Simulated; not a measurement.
ZrS2:

```xyz
3
Lattice="3.6914 0.0000 0.0000 -1.8457 3.1968 0.0000 0.0000 0.0000 6.0411" Properties=species:S:1:pos:R:3 pbc="T T T"
Zr    0.0000    0.0000    0.0000
S     0.0000    2.1312    1.4372
S     1.8457    1.0656    4.6038
```

The cell is a database's computed one.

| Quantity | Value |
| --- | --- |
| Program | unnamed code |
| Task | relaxation of cell and atoms |
| Functional | BLYP |
| Potentials or basis | built-in PAW |
| Cutoff | 420 eV (not typed: the program's choice for these potentials) |
| k mesh | 8 × 8 × 5 |
| Occupations | fermi-dirac, width 0.05 eV |
| Spin | no spin polarisation |

At the start: volume 23.76 Å³/atom.

**Question.** Where does the relaxation end?

**Answer.** It ends after 23 steps and the volume is 36.84 Å³/atom (+55.0 %); space group P-3m1 (No. 164, to 0.05 Å).

Step by step:
```csv
step,energy change (eV),largest force (eV/Å),volume (Å³)
1,0.0000,0.2754,71.29
2,-0.0452,0.0185,80.99
3,-0.0725,0.0659,79.54
4,-0.0806,0.0034,80.60
5,-0.0853,0.0475,82.58
6,-0.0890,0.0002,85.33
7,-0.0894,0.0064,86.15
8,-0.0895,0.0049,87.04
9,-0.0966,0.0045,87.04
10,-0.1003,0.0095,90.12
11,-0.1031,0.0331,93.83
12,-0.1040,0.0154,95.13
13,-0.1044,0.0638,98.83
14,-0.1048,0.0007,99.16
15,-0.1048,0.0001,99.26
16,-0.1047,0.0005,99.53
17,-0.1081,0.0005,99.53
18,-0.1092,0.0120,102.24
19,-0.1099,0.0317,105.86
20,-0.1101,0.0330,109.48
21,-0.1101,0.0001,109.81
22,-0.1101,0.0011,110.52
23,-0.1118,0.0011,110.52
```

Final structure:
```
Zr S
1.0
     3.76374    0.00000    0.00000
    -1.88187    3.25950    0.00000
     0.00000    0.00000    9.00850
Zr S
1 2
Direct
  0.00000 0.00000 0.00000
  0.33333 0.66667 0.15966
  0.66667 0.33333 0.84034
```

Caveat: the volume moved by over 15 %; the plane-wave basis is chosen anew once the cell has moved, so the energies of steps on either side of that aren't comparable; this functional lacks dispersion, which binds the layers, so the pressure and a relaxed spacing across them are unreliable, and here the layers came unbound; the PAW data sets come from PBE, with cores solved anew for the run's functional, which leaves a small shift of forces and pressure.

The BLYP cell relaxation behind this (3 atoms in its input) took 2 min on 2 threads of Intel Xeon at 2.5 GHz (Skylake/Cascade Lake), with a peak memory of 0.44 GiB. The command was `dft run input.yaml --threads 2 --pin off --max-ram 5632MiB --backend cpu --events-out ev --progress --plain --runs-dir out`. The host was shared, and the program was a development build.
